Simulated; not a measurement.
**NaRuO2: one crystal by all-electron and frozen-core methods**

Aim: solve NaRuO2 at one geometry with LAPW, all electrons, frozen-core PAW and all-electron PAW on datasets made for the crystal, and see where they agree.

Program: an electronic-structure code. Level of theory: DFT PBE, scalar-relativistic. These are calculated values, not measurements.

**1. The system as given**

It takes space group R-3m (No. 166, trigonal). Conventional cell: a = 3.018 Å, b = 3.018 Å, c = 16.493 Å, α = 90.00°, β = 90.00°, γ = 120.00°. Na (site symmetry -3m) has 6 O at 2.38 Å as nearest neighbours. Ru (site symmetry -3m) is surrounded by 6 O at 2.08 Å. Around O (site symmetry 3m) lie 3 Ru at 2.08 Å and 3 Na at 2.38 Å.

As a file:

```
CELL_PARAMETERS angstrom
1.50920 0.87134 5.49763
-1.50920 0.87134 5.49763
0.00000 -1.74267 5.49763
ATOMIC_POSITIONS crystal
Na 0.00000 0.00000 0.00000
Ru 0.50000 0.50000 0.50000
O 0.23500 0.23500 0.23500
O 0.76500 0.76500 0.76500
```

The structure is an experimental refinement, used without relaxation.

Atoms are numbered in the order of the input: Na1, Ru2, O3, O4.

**2. LAPW, all electrons**

input.yaml

```yaml
crystal:
  lattice:
    - [1.5091997664, 0.8713368914, 5.49763]
    - [-1.5091997664, 0.8713368914, 5.49763]
    - [0.0, -1.7426737828, 5.49763]
  atoms:
    - { symbol: Na, position: [0.0, 0.0, 0.0] }
    - { symbol: Ru, position: [0.5, 0.5, 0.5] }
    - { symbol: O, position: [0.235, 0.235, 0.235] }
    - { symbol: O, position: [0.765, 0.765, 0.765] }
kpoints:
  mp_grid: { grid: [16, 16, 16] }
  band_path:
    path:
      - [0.0, 0.0, 0.0]
      - [0.5, 0.5, 0.5]
      - [0.8165866068, 0.1834133932, 0.5]
      - [0.5, -0.1834133932, 0.1834133932]
      - [0.5, 0.0, 0.0]
      - [0.0, 0.0, 0.0]
      - [0.3417066966, -0.3417066966, 0.0]
      - [0.6582933034, 0.0, 0.3417066966]
      - [0.5, 0.0, 0.5]
    npoints: 8
scf:
  occupations: { method: fermi_dirac, width: 0.03 }
hamiltonian:
  xc: pbe
  pseudopotentials: { kind: all_electron, lapw: { basis_error: 0.001 } }
output:
  forces: true
  stress: true
  eigenvalues: true
  fatbands: true
  populations: true
  dos: { projected: true, de: 0.2, e_range: [-14, 8] }
```

The log of the run, cut to the lines that bear on the results:

```text
Na: projections on atomic orbitals take those of the free atom 1s2 2s2 2p6 3s1, of charge +0.00 (hamiltonian.pseudopotentials.projection_atoms)
Ru: projections on atomic orbitals take those of the free atom 1s2 2s2 2p6 3s2 3p6 3d10 4s2 4p6 4d7 5s1, of charge +0.00 (hamiltonian.pseudopotentials.projection_atoms)
O: projections on atomic orbitals take those of the free atom 1s2 2s2 2p4, of charge +0.00 (hamiltonian.pseudopotentials.projection_atoms)
LAPW: plane waves up to 10.050 Å⁻¹, error target 1.0e-3 eV per atom; small_component_spin mean_spin; O in spheres of 0.935 Å, 8 of its electrons in bands, Dirac shells []; Na in spheres of 1.140 Å, 9 of its electrons in bands, Dirac shells []; Ru in spheres of 1.140 Å, 34 of its electrons [...]
Pseudopotentials: kind: all_electron
Pseudopotential: Na, LAPW, valence charge 9, Koelling and Harmon's equation, gaussian nucleus
Pseudopotential: Ru, LAPW, valence charge 34, Koelling and Harmon's equation, gaussian nucleus
Pseudopotential: O, LAPW, valence charge 8, Koelling and Harmon's equation, gaussian nucleus
Functional definition: PBE
[...]
Crystal: 4 atoms, lattice volume = 43.377 Å³
Basis set: ecut = 384.8084280392321 eV, 755 PW (Γ), FFT grids on a1−a3, a2−a3, a3, exchange–correlation at level 2
Bands: 36, of which v1, the nominal top of the filled ones, is band 30 counted from 1 (29 counted from 0)
Symmetry: 12 space group operations
Space group: R-3m (ITA 166), of the structure as read, at distance tolerance 3.5e-5 Å
k-points: 417 of 4096
[...]
SCF iter   1: F=—  HF=-131815.479307 eV  |F-HF|=—  |Δ(HF+E_count)|=         —  Δρ=1.38e-1  dr2=1.01e1  ethr=1.71e-2  ⟨swp⟩=2.0  Hψ=95033  notcnv=0
[...]
the basis was enlarged: its passes take 1004.1 KiB over the memory plan, 1 of 1 planned eigensolver slots
[...]
SCF iter   9: F=-131811.218694 eV  HF=-131811.218693 eV  |F-HF|=1.55e-8  |Δ(HF+E_count)|=   3.09e-7  Δρ=1.06e-5  dr2=3.26e-8  ethr=1.16e-9  ⟨swp⟩=3.0  Hψ=46353  notcnv=0
[...]
NSCF: frozen V_eff on 65 k-points
SCF converged after 9 iterations
Free energy (F): -131811.218694 eV
[...]
E sigma→0 (E₀):  -131811.209028 eV
Entropy (-TS):   -0.019332 eV (-4.833 meV/atom)
Fermi energy:    13.153758 eV
[...]
--- Forces (eV/Å), atoms counted from 1 ---
  atom   1  Na    -0.00000000     0.00000000    -0.00000000
  atom   2  Ru    -0.00000000     0.00000000    -0.00000000
  atom   3  O     -0.00000000     0.00000000     0.85816167
  atom   4  O      0.00000000    -0.00000000    -0.85816167
[...]
--- Stress (GPa, compression-positive) ---
        4.906424       0.000000      -0.000000
        0.000000       4.906424       0.000000
       -0.000000       0.000000       4.574710
  P = ⅓ Tr σ = 4.7959 GPa (47.959 kbar)
--- Band table (eV; the first three rows and the last of 417) ---
[...]
--- Löwdin populations: 4 sites ---
  site symbol       q [e]
     0     Na     10.2618
     1     Ru     43.0515
     2      O      8.7809
     3      O      8.7809
  spilling = 0.001758 (of n_electrons = 71.000000)
```

Run time: 4.1 min. Hardware: 1 thread, shared host.

In short: pressure 4.80 GPa; no gap; largest force 0.858 eV/Å.

At the corners of the path (eV, zero at the Fermi level):

| point | band 27 | band 28 | band 29 | band 30 | band 31 | band 32 | band 33 |
| --- | --- | --- | --- | --- | --- | --- | --- |
| Γ | -3.25 | -1.53 | -1.53 | -0.46 | 2.29 | 2.50 | 2.50 |
| T | -3.31 | -1.52 | -1.52 | -0.29 | 2.56 | 2.56 | 4.25 |
| H2 | -4.48 | -1.02 | -0.21 | -0.12 | 2.43 | 2.45 | 7.55 |
| H0 | -4.48 | -1.02 | -0.21 | -0.12 | 2.43 | 2.45 | 7.55 |
| L | -4.02 | -1.81 | -0.13 | 0.15 | 2.43 | 2.76 | 7.61 |
| Γ | -3.25 | -1.53 | -1.53 | -0.46 | 2.29 | 2.50 | 2.50 |
| S0 | -4.50 | -1.01 | -0.17 | -0.14 | 2.42 | 2.46 | 7.63 |
| S2 | -4.50 | -1.01 | -0.17 | -0.14 | 2.42 | 2.46 | 7.63 |
| F | -4.03 | -2.01 | -0.13 | 0.15 | 2.64 | 2.78 | 5.96 |

**3. Frozen-core PAW**

input.yaml, as its differences from that of step 2:

```diff
@@ -28,3 +28,3 @@
   xc: pbe
-  pseudopotentials: { kind: all_electron, lapw: { basis_error: 0.001 } }
+  pseudopotentials: { kind: paw }
 output:
@@ -33,4 +33,5 @@
   eigenvalues: true
-  fatbands: true
+  efg: { contact_densities: true }
   populations: true
+  bader: true
   dos: { projected: true, de: 0.2, e_range: [-14, 8] }
```

The log of the run:

```text
basis.fft_grid_basis auto: the FFT boxes are laid along the combinations [[1, 0, -1], [0, 1, -1], [0, 0, 1]] of the cell's own vectors, 3.018, 3.018 and 5.767 Å long. The dense box has 24×24×40 points. Along the cell's own vectors, as sized, it would have 40×40×40, 2.78 times as many. Of the 12 symmetry operations that the crystal satisfies within crystal.symmetry.tolerance (time reversal apart; of a slab, those that keep its plane) the dense box along the cell's own vectors carries 12, and the one as laid loses 8 of those. basis.fft_grid_basis: typed keeps the cell's own vectors: state it where this run's energies or levels are differenced outside the engine with another run's, or held beside a run that keeps those vectors.
Ru: output.efg is read without spin–orbit coupling, which moves field gradients at and beside such atoms by some per cent and up to a factor of two; PAW files take it under magnetization.noncollinear and magnetization.spin_orbit
Engine: dft
Pseudopotentials: kind: paw
Pseudopotential: Na, paw, valence charge 9, recommended cutoff 420 eV (normal)
Pseudopotential: Ru, paw, valence charge 16, recommended cutoff 420 eV (normal)
Pseudopotential: O, paw, valence charge 6, recommended cutoff 420 eV (normal)
Functional definition: PBE
  parameter kappa = 0.804
  parameter beta = 0.06672455060314922
  exchange = pbe_x(kappa = kappa, mu = beta*pi^2/3)
  correlation = pbe_c(beta = beta)
Crystal: 4 atoms, lattice volume = 43.377 Å³
Basis set: ecut = 420 eV, 817 PW (Γ), FFT grids on a1−a3, a2−a3, a3, exchange–correlation on 48×48×80 points (8 copies of the dense FFT grid, shifted against one another)
Bands: 23, of which v1, the nominal top of the filled ones, is band 19 counted from 1 (18 counted from 0)
Symmetry: 12 space group operations
Space group: R-3m (ITA 166), of the structure as read, at distance tolerance 3.5e-5 Å
k-points: 417 of 4096
Non-local potential: Na, projectors of the file, l = 0: 3, l = 1: 2, l = 2: 1
Non-local potential: Ru, projectors of the file, l = 0: 3, l = 1: 2, l = 2: 2, l = 3: 1
Non-local potential: O, projectors of the file, l = 0: 2, l = 1: 2, l = 2: 1
PAW form: soft (Blöchl's): semilocal exchange-correlation on the pseudo side does not see the compensation charge
PAW one-centre angular grid: Na, 110 points (default); XC on 64 Gauss nodes
PAW one-centre angular grid: Ru, 590 points (default); XC on 64 Gauss nodes
PAW one-centre angular grid: O, 110 points (default); XC on 64 Gauss nodes
Initial density: superposition of atomic densities (neutral atoms: chi_scale 0, normalization atom), corrected by the library's trained network
Initial wavefunctions: pseudopotential atomic-orbital guess
Functional: x = pbe(κ = 0.804, μ = 0.2195149727645171), c = pbe(β = 0.06672455060314922)
SCF iter   1: F=—  HF=-8499.175367 eV  |F-HF|=—  |Δ(HF+E_count)|=         —  Δρ=8.70e-3  dr2=1.21e-2  ethr=1.77e-3  ⟨swp⟩=5.9  Hψ=39095  notcnv=0
preconditioner: auto → LDOS  [metal: Δε(μ)=0.001 eV  Ē_g=14.900 eV  σ=0.030 eV  W_gap=0.00  n_scr=16 (ndim 8)  ℏωp=29.3 eV  f_vac=0.056  D(μ)=6.28/eV (n_scr^D=104)  β→1.0]
SCF iter   2: F=—  HF=-8499.176749 eV  |F-HF|=—  |Δ(HF+E_count)|=   1.38e-3  Δρ=6.14e-3  dr2=9.58e-3  ethr=3.27e-5  ⟨swp⟩=2.0  Hψ=22514  notcnv=0
SCF iter   3: F=—  HF=-8499.175160 eV  |F-HF|=—  |Δ(HF+E_count)|=   1.59e-3  Δρ=2.26e-3  dr2=2.15e-3  ethr=2.59e-5  ⟨swp⟩=1.7  Hψ=10951  notcnv=0
SCF iter   4: F=—  HF=-8499.174902 eV  |F-HF|=—  |Δ(HF+E_count)|=   2.59e-4  Δρ=1.13e-3  dr2=7.58e-4  ethr=5.81e-6  ⟨swp⟩=1.0  Hψ=9600  notcnv=0
SCF iter   5: F=—  HF=-8499.174784 eV  |F-HF|=—  |Δ(HF+E_count)|=   1.17e-4  Δρ=2.24e-4  dr2=1.75e-5  ethr=2.05e-6  ⟨swp⟩=2.1  Hψ=11956  notcnv=0
SCF iter   6: F=—  HF=-8499.174769 eV  |F-HF|=—  |Δ(HF+E_count)|=   1.49e-5  Δρ=3.33e-5  dr2=1.85e-7  ethr=4.72e-8  ⟨swp⟩=2.0  Hψ=16425  notcnv=0
SCF iter   7: F=-8499.174769 eV  HF=-8499.174769 eV  |F-HF|=3.67e-9  |Δ(HF+E_count)|=   1.88e-7  Δρ=8.79e-6  dr2=1.43e-8  ethr=2.70e-10  ⟨swp⟩=5.2  Hψ=41435  notcnv=0
SCF 1 converged in 7 iterations: F = -8499.174769 eV  dr2 = 1.43e-8
NSCF: frozen V_eff on 65 k-points
SCF converged after 7 iterations
Free energy (F): -8499.174769 eV
Harris-Foulkes:  -8499.174769 eV  (|F-HF|=3.67e-9)
Internal energy: -8499.155361 eV  (E = F + TS)
E sigma→0 (E₀):  -8499.165065 eV
Entropy (-TS):   -0.019408 eV (-4.852 meV/atom)
Fermi energy:    12.547221 eV
--- Per-component energies (eV) ---
  E_band       = -335.796690
  E_kinetic    = 985.885060
  E_local      = -3534.573768  (includes V_loc(G=0)·N_el)
  E_nonlocal   = 558.134100
  E_hartree    = 1232.329456
  E_xc         = -376.437867
  E_vxc        = -476.779907  (∫ρ·V_xc dr)
  E_paw        = -4040.548905  (= ΣΔE_a)
  E_vpaw       = -333.123026  (= ΣTr[D̂ρ^β])
  E_aug_tail   = 0.004798  (compensation charges beyond the density's cutoff)
  E_ewald      = -3323.948233
  E_smearing   = -0.019408  (= −TS)
  E_closure    = -0.000000  (closes the sum)
  Σ components = -8499.174769   (vs F -8499.174769, Δ=0.00e0)
--- Forces (eV/Å), atoms counted from 1 ---
  atom   1  Na    -0.00000000     0.00000000     0.00000000
  atom   2  Ru    -0.00000000     0.00000000    -0.00000000
  atom   3  O      0.00000000     0.00000000     0.85810539
  atom   4  O     -0.00000000    -0.00000000    -0.85810539
  max |Σ_I F_I| component: 2.22e-16 eV/Å
--- Stress (GPa, compression-positive) ---
        4.898063       0.000000       0.000000
        0.000000       4.898063       0.000000
        0.000000       0.000000       4.547410
  P = ⅓ Tr σ = 4.7812 GPa (47.812 kbar)
--- PAW observables at the nuclei: V_zz in 10²¹ V/m², potentials from the cell's mean, atoms counted from 1 ---
  atom   1  Na V_zz =    -1.140256   η = 0.0000   by run symmetry: allowed
            electrostatic potential = -984.136680 V   contact ρ = 5904.734859 e/Å³
  atom   2  Ru V_zz =    +4.531924   η = 0.0000   by run symmetry: allowed
            electrostatic potential = -6792.797981 V   contact ρ = 719459.590518 e/Å³
  atom   3  O  V_zz =    -2.447346   η = 0.0000   by run symmetry: allowed
            electrostatic potential = -625.877813 V   contact ρ = 2157.039684 e/Å³
  atom   4  O  V_zz =    -2.447346   η = 0.0000   by run symmetry: allowed
            electrostatic potential = -625.877813 V   contact ρ = 2157.039684 e/Å³
--- Band table (eV; the first three rows and the last of 417) ---
  k-point 0: bands = ["-60.6040", "-39.4915", "-30.6676", "-30.4830", "-30.4830", "-11.4553", "-11.3382", "-11.3382", "-7.5282", "-6.2447", "4.9528", "6.1387", "6.1387", "8.8510", "9.2980", "9.2980", "11.0175", "11.0175", "12.0885", "14.8334", "15.0550", "15.0550", "19.1719"]
  k-point 1: bands = ["-60.6029", "-39.4906", "-30.6654", "-30.4947", "-30.4856", "-11.4519", "-11.3483", "-11.3400", "-7.4856", "-6.2615", "5.0244", "6.0957", "6.1735", "8.9000", "9.0174", "9.1712", "11.0894", "11.1556", "12.1049", "14.8914", "15.0478", "15.0772", "19.3827"]
  k-point 2: bands = ["-60.5998", "-39.4882", "-30.6592", "-30.5280", "-30.4931", "-11.4424", "-11.3766", "-11.3453", "-7.3651", "-6.3075", "5.2242", "6.0062", "6.2676", "8.3595", "8.8985", "9.0155", "11.1764", "11.4624", "12.1662", "14.6178", "15.0337", "15.6166", "19.8803"]
  k-point 416: bands = ["-60.6040", "-39.4915", "-30.6674", "-30.4831", "-30.4831", "-11.4740", "-11.3382", "-11.3382", "-7.3393", "-6.4434", "5.5306", "6.1586", "6.1586", "7.7244", "9.2443", "9.2443", "11.0244", "11.0244", "12.2576", "15.1052", "15.1052", "16.7948", "17.2844"]
--- Löwdin populations: 4 sites ---
  site symbol       q [e]
     0     Na      8.2568
     1     Ru     15.0586
     2      O      6.7796
     3      O      6.7796
  spilling = 0.003388 (of n_electrons = 37.000000)
--- Bader charges: 4 sites ---
  site symbol  charge [e]  shift [e]
     0     Na      0.8561     0.0006
     1     Ru      1.3570     0.0015
     2      O     -1.1066     0.0011
     3      O     -1.1065     0.0011
  estimated error of the sums over rays = 4.4e-4 e
```

Run time: 47 s. Hardware: 1 thread, shared host.

Read from it: pressure 4.78 GPa; no gap; largest force 0.858 eV/Å; Vzz Na1 -1.14 (η = 0.00), Ru2 4.53 (η = 0.00), O3 -2.45 (η = 0.00) (10²¹ V/m²).

| atom | Bader charge (e) | basin volume (Å³) |
| --- | --- | --- |
| Na1 | +0.86 | 7.86 |
| Ru2 | +1.36 | 12.06 |
| O3 | -1.11 | 11.73 |

**4. All-electron PAW on datasets made for the crystal**

input.yaml, as its differences from that of step 3:

```diff
@@ -28,3 +28,3 @@
   xc: pbe
-  pseudopotentials: { kind: paw }
+  pseudopotentials: { kind: all_electron, datasets: crystal }
 output:
@@ -34,4 +34 @@
   efg: { contact_densities: true }
-  populations: true
-  bader: true
-  dos: { projected: true, de: 0.2, e_range: [-14, 8] }
```

The log of the run, cut to the lines that bear on the results:

```text
[...]
band count auto-derived: 24 (N_el = 37.0; filled up to band 19; 23 by the electrons, moments and atoms)
Ru: output.efg is read without spin–orbit coupling, which moves field gradients at and beside such atoms by some per cent and up to a factor of two; PAW files take it under magnetization.noncollinear and magnetization.spin_orbit
[...]
Pseudopotentials: kind: all_electron
Pseudopotential: Na, paw, valence charge 9, recommended cutoff 420 eV (normal), Koelling and Harmon's equation, gaussian nucleus
Pseudopotential: Ru, paw, valence charge 16, recommended cutoff 420 eV (normal), Koelling and Harmon's equation, gaussian nucleus
Pseudopotential: O, paw, valence charge 6, recommended cutoff 420 eV (normal), Koelling and Harmon's equation, gaussian nucleus
Functional definition: PBE
[...]
Crystal: 4 atoms, lattice volume = 43.377 Å³
[...]
--- Stress (GPa, compression-positive) ---
        4.905771       0.000000       0.000000
        0.000000       4.905771       0.000000
        0.000000       0.000000       4.575222
  P = ⅓ Tr σ = 4.7956 GPa (47.956 kbar)
--- PAW observables at the nuclei: V_zz in 10²¹ V/m², potentials from the cell's mean, atoms counted from 1 ---
  atom   1  Na V_zz =    -1.155888   η = 0.0000   by run symmetry: allowed
            electrostatic potential = -984.068707 V   contact ρ = 5907.567106 e/Å³
  atom   2  Ru V_zz =    +4.644539   η = 0.0000   by run symmetry: allowed
            electrostatic potential = -6792.889200 V   contact ρ = 719494.910846 e/Å³
  atom   3  O  V_zz =    -2.445349   η = 0.0000   by run symmetry: allowed
            electrostatic potential = -625.926302 V   contact ρ = 2157.556519 e/Å³
  atom   4  O  V_zz =    -2.445349   η = 0.0000   by run symmetry: allowed
            electrostatic potential = -625.926302 V   contact ρ = 2157.556519 e/Å³
--- Band table (eV; the first three rows and the last of 417) ---
[... band rows left out ...]
[...]
```

Run time: 2.4 min. Hardware: 1 thread, shared host.

This run gives: pressure 4.80 GPa; no gap; largest force 0.859 eV/Å; Vzz Na1 -1.16 (η = 0.00), Ru2 4.64 (η = 0.00), O3 -2.45 (η = 0.00) (10²¹ V/m²).

| atom | contact density (e/Å³) |
| --- | --- |
| Na1 | 5907.567 |
| Ru2 | 719494.9 |
| O3 | 2157.557 |

**5. Comparison**

```
          method  pressure (GPa)  largest force (eV/Å)  Vzz Na1 (10²¹ V/m²)  Vzz Ru2 (10²¹ V/m²)  Vzz O3 (10²¹ V/m²)  SCF cycles, all passes
            LAPW            4.80                 0.858                    –                    –                   –                       9
             PAW            4.78                 0.858                -1.14                 4.53               -2.45                       7
crystal datasets            4.80                 0.859                -1.16                 4.64               -2.45                      12
```

**6. What came out**

```
           quantity                                               value
           pressure      LAPW 4.80, PAW 4.78, crystal datasets 4.80 GPa
         gap (LAPW)                                                none
      largest force  LAPW 0.858, PAW 0.858, crystal datasets 0.859 eV/Å
Bader charges (PAW)                    Na1 +0.86, Ru2 +1.36, O3 -1.11 e
```

**Reading.** At this geometry the cell is under compression of 4.8 GPa, so it would expand if let go. With 59 electrons in the bands of a cell, and no spin, a band must be partly filled: it is a metal at this level. Ru 4d carries the largest share, 81 %, of the projected states within 0.3 eV of the Fermi level. The projection holds only the free atom's occupied shells (Na 3s, Ru 5s, Ru 4d, O 2s, O 2p in this range). The field gradient at Ru2, the largest by crystal datasets, is 4.53 by PAW and 4.64 by crystal datasets (10²¹ V/m²), within 5 %. No spin–orbit coupling: at heavy atoms the gradients can be off by tens of per cent for that reason. In pressure, PAW differs from LAPW by -0.01 GPa. The forces differ by at most 1 meV/Å in a component, on a largest force of 0.858 eV/Å. LAPW took about 5 times as long as PAW (4.1 min against 47 s, on a shared host and with the outputs that each input asks for). NaRuO2 has an odd count of electrons, so a run without spin can force a false metal and spoil its energy.
